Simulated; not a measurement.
## SiC (Moissanite): the effect of functional

Crystal: SiC (Moissanite).

```
Si C
1.0
     3.09637    0.00000    0.00000
    -1.54819    2.68154    0.00000
     0.00000    0.00000    5.08143
Si C
2 2
Direct
  0.66667 0.33333 0.50000
  0.33333 0.66667 0.00000
  0.66667 0.33333 0.88500
  0.33333 0.66667 0.38500
```

The cell isn't the ideal one: volume scaled by 1.02.

Alike in all runs:

```yaml
Program: an electronic-structure code
Task: single point
Potentials_or_basis: all-electron LAPW, scalar-relativistic
Basis_error_allowed: 0.002 eV/atom
k_mesh: 10 × 10 × 5
Occupations: fermi-dirac, width 0.05 eV
Spin: no spin polarisation
```

| functional | cutoff | gap on the mesh (eV) | pressure (GPa) | largest force (eV/Å) |
| --- | --- | --- | --- | --- |
| LDA | 322 eV (chosen from the basis error) | 2.40 | -8.1 | 0.70 |
| PBEsol | 321 eV (chosen from the basis error) | 2.36 | -4.0 | 0.72 |
| r2SCAN | 321 eV (chosen from the basis error) | ? | ? | ? |

What does the run with functional r2SCAN give?

gap on the mesh 2.88 eV; pressure -4.1 GPa; largest force 0.74 eV/Å.

Caveats: an odd mesh through Γ misses points on the zone boundary, where band edges often lie.

Wall times with 4 atoms in the input: PBEsol single point, 3.2 s; LDA single point, 3.4 s; r2SCAN single point, 3.5 s. They ran on 2 threads of AMD EPYC 9R45 (Zen 5). This isn't a like-for-like benchmark. The hosts were shared with other jobs. The program was a development build.
